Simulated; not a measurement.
## GaP: do energies and stresses tell the same story?

These are results of an electronic-structure code, DFT PBE, scalar-relativistic, plane waves, PAW, not measurements.

Cutoff 420 eV; k points 9×9×4 on the computed 4-atom cell (Γ-centred); Gaussian smearing, width 0.02 eV; no spin polarisation.

Relaxed cell: P6_3mc, a = 3.881 Å, b = 3.881 Å, c = 6.394 Å, α = 90.00°, β = 90.00°, γ = 120.00°, 4 atoms in the primitive cell. This wurtzite form isn't the usual stable structure of the compound.

Energies at zero smearing and pressures from the stress tensor, at volumes with shape and atoms relaxed:
```json
{"V (Å³/atom)": "18.349", "E − E(first) (meV/atom)": "0.00", "P (GPa)": "13.07"}
{"V (Å³/atom)": "18.975", "E − E(first) (meV/atom)": "-42.81", "P (GPa)": "8.97"}
{"V (Å³/atom)": "19.600", "E − E(first) (meV/atom)": "-70.85", "P (GPa)": "5.49"}
{"V (Å³/atom)": "20.226", "E − E(first) (meV/atom)": "-86.38", "P (GPa)": "2.54"}
{"V (Å³/atom)": "20.851", "E − E(first) (meV/atom)": "-91.28", "P (GPa)": "0.04"}
{"V (Å³/atom)": "21.477", "E − E(first) (meV/atom)": "-87.17", "P (GPa)": "-2.08"}
{"V (Å³/atom)": "22.102", "E − E(first) (meV/atom)": "-75.45", "P (GPa)": "-3.87"}
{"V (Å³/atom)": "22.936", "E − E(first) (meV/atom)": "-50.00", "P (GPa)": "-5.83"}
```

Q: Check P = −dE/dV between neighbouring volumes, and get the bulk modulus from the pressures alone.

A: With 1 eV/Å³ = 160.2 GPa:
```json
{"middle V (Å³/atom)": "18.662", "−ΔE/ΔV (GPa)": "10.964", "mean P (GPa)": "11.020"}
{"middle V (Å³/atom)": "19.287", "−ΔE/ΔV (GPa)": "7.182", "mean P (GPa)": "7.231"}
{"middle V (Å³/atom)": "19.913", "−ΔE/ΔV (GPa)": "3.977", "mean P (GPa)": "4.016"}
{"middle V (Å³/atom)": "20.539", "−ΔE/ΔV (GPa)": "1.256", "mean P (GPa)": "1.290"}
{"middle V (Å³/atom)": "21.164", "−ΔE/ΔV (GPa)": "-1.053", "mean P (GPa)": "-1.021"}
{"middle V (Å³/atom)": "21.790", "−ΔE/ΔV (GPa)": "-3.001", "mean P (GPa)": "-2.976"}
{"middle V (Å³/atom)": "22.519", "−ΔE/ΔV (GPa)": "-4.890", "mean P (GPa)": "-4.852"}
```

The two differ by 0.06 GPa at most. The mean of two end pressures misses the average over a step by about ΔV² P″/12, up to 0.06 GPa here; with that taken off 0.00 GPa remains. Around V = 20.851 Å³/atom, the two neighbours give B = −V ΔP/ΔV = 20.851 × 4.62 / 1.251 = 77.0 GPa, against B0 = 76.3 GPa from the Birch–Murnaghan fit of the energies.

Wall-clock times with 4 atoms in the input, where recorded: PBE fixed-volume relaxation (7 runs), 15 to 22 s each; PBE cell relaxation, 29 s; PBE single point, 72 s. They ran on one thread of Arm Neoverse V2. Launch command: `dft run input.yaml --threads 1 --pin off --max-ram 2560MiB --backend cpu --events-out ev --progress --plain --runs-dir out`. The times give a sense of scale, and aren't a controlled comparison. The hosts were shared with other jobs. The program was a development build.
